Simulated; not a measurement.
## What DFT gives for TiO

```
Ti O
1.0
     0.00000    2.08455    2.08455
     2.08455    0.00000    2.08455
     2.08455    2.08455    0.00000
Ti O
1 1
Cartesian
  0.0000 0.0000 0.0000
  2.0846 2.0846 2.0846
```

Single point with r2SCAN, no spin polarisation. Cutoff 500 eV, PAW datasets, 14×14×14 Γ-centred k mesh, fermi-dirac filling (width 0.0541 eV).

Q: Give the Bader charges.

A: Bader charges in e: Ti +1.56, O -1.56. In the mean Ti gives up most and O takes most.

Q: Describe some of the short contacts.

A: Ti–O at 2.08 Å: least valence density 0.45 e/Å³ and ELF 0.10 there. These are pseudo-fields; inside the PAW spheres they differ from the all-electron ones.

Q: Metal or insulator?

A: It is a metal, with about 1.1 states/eV a cell as the mean within 0.25 eV of the Fermi level, mostly Ti d (89 %).

Q: What does the stress say?

A: The pressure is 17.3 GPa (compression positive), so with the atoms held at these fractions the cell would first expand.

Origin: a database entry at a rescaled volume. Caveats: many states at the Fermi level without spin polarisation, so a magnetic state may lie lower; correlation that this level lacks may open a gap in such a compound; atoms or cell far from equilibrium.

Timing: the run behind this (2 atoms in its input) took 9.1 s (wall time) on one thread (processor not recorded). The program was a development build.
